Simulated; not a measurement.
# Calculated with an electronic-structure code: LiNbO2, relaxation

Input:

```yaml
crystal:
  lattice:
    - [2.91714148, 0.0, 0.0]
    - [-1.45857074, 2.52631842, 0.0]
    - [0.0, 0.0, 10.44518408]
  atoms:
    - { symbol: Li, position: [0.0, 0.0, 0.0] }
    - { symbol: Li, position: [0.0, 0.0, 0.5] }
    - { symbol: Nb, position: [0.3333, 0.6667, 0.75] }
    - { symbol: Nb, position: [0.6666, 0.3333, 0.25] }
    - { symbol: O, position: [0.3333, 0.6667, 0.1285] }
    - { symbol: O, position: [0.6666, 0.3333, 0.6285] }
    - { symbol: O, position: [0.3333, 0.6667, 0.3715] }
    - { symbol: O, position: [0.6667, 0.3334, 0.8715] }
  symmetry: { tolerance: 0.0003 }
kpoints:
  mp_grid: { grid: [10, 10, 3], shift: [0, 0, 0] }
magnetization:
  spin_polarized: false
scf:
  occupations: { method: cold, width: 0.1149 }
  lower_state_search: "off"
hamiltonian:
  pseudopotentials: { kind: paw }
  xc: pbesol
basis:
  ecutwfc: 420
  fft_grid_basis: typed
relax:
  max_steps: 80
  cell: { p_target: 5.0 }
  f_tol: 0.03
output:
  forces: true
  stress: true
  eigenvalues: true
  bader: true
  populations: true
  elf: true
  write_potential: true
  volumetric_format: npy
  dos:
    e_range: [-12, 8]
    de: 0.05
    projected: { site_lists: { Li: [Li], Nb: [Nb], O: [O] } }
checkpoint:
  read: saved_state
```

Launch command:

```bash
dft run input.yaml --threads 2 --pin off --max-ram 3584MiB --backend cpu --events-out ev --progress --plain --runs-dir out
```

Origin of the cell: a database entry, scaled a little.

The saved state is a converged single point of the same cell.

Steps («new basis» is an SCF on plane waves selected anew at the same cell):

| step | ΔH (meV/atom) | max force component (eV/Å) | P (GPa) | volume (Å³) | SCF iterations | step was |
| --- | --- | --- | --- | --- | --- | --- |
| 1 | 0.0 | 1.008 | 0.83 | 76.98 | 5 | accepted |
| 2 | -14.7 | 0.066 | 5.72 | 73.80 | 5 | accepted |
| 3 | -25.8 | 0.004 | 4.36 | 73.46 | 5 | accepted |
| 4 | -26.0 | 0.003 | 5.02 | 73.17 | 4 | accepted |
| 5 | -26.0 | 0.000 | 5.00 | 73.17 | 3 | accepted |
| 6 | -24.5 | 0.000 | 4.70 | 73.17 | 6 | new basis |
| 7 | -24.5 | 0.000 | 4.99 | 73.05 | 3 | accepted |
| 8 | -24.5 | 0.000 | 4.99 | 73.05 | 4 | new basis |

The starting structure.

Space group P6_3/mmc (No. 194); the run's cell has a = 2.917 Å, b = 2.917 Å, c = 10.445 Å, α = 90.00°, β = 90.00°, γ = 120.00°. Shortest distances: Nb–O 2.11 Å, Li–O 2.15 Å, O–O 2.54 Å, Li–Li 2.92 Å, Nb–Nb 2.92 Å, Li–Nb 3.11 Å.

The relaxed structure.

Space group P6_3/mmc (No. 194); the run's cell has a = 2.872 Å, b = 2.872 Å, c = 10.228 Å, α = 90.00°, β = 90.00°, γ = 120.00°. Shortest distances: Li–O 2.07 Å, Nb–O 2.12 Å, O–O 2.63 Å, Li–Li 2.87 Å, Nb–Nb 2.87 Å, Li–Nb 3.05 Å.

```yaml
crystal:
  lattice:
    - [2.87170, 0.00000, 0.00000]
    - [-1.43585, 2.48696, 0.00000]
    - [0.00000, 0.00000, 10.22841]
  atoms:
    - { symbol: Li, position: [0.00000, 0.00000, 0.00000] }
    - { symbol: Li, position: [0.00000, 0.00000, 0.50000] }
    - { symbol: Nb, position: [0.33333, 0.66667, 0.75000] }
    - { symbol: Nb, position: [0.66667, 0.33333, 0.25000] }
    - { symbol: O, position: [0.33333, 0.66667, 0.12149] }
    - { symbol: O, position: [0.66667, 0.33333, 0.62149] }
    - { symbol: O, position: [0.33333, 0.66667, 0.37851] }
    - { symbol: O, position: [0.66667, 0.33333, 0.87851] }
```

```yaml
Enthalpy_lowered_by: 24.5 meV/atom
Volume_change: -5.10 %
Final_pressure: 4.99 GPa
Relaxation_steps_listed: 8
```

Caveats: the relaxation held the start's symmetry, so the end may be a saddle point.

Time: 45 s on 2 threads of Arm Neoverse V1 (shared host), peak memory 0.4 GiB, from a saved density.
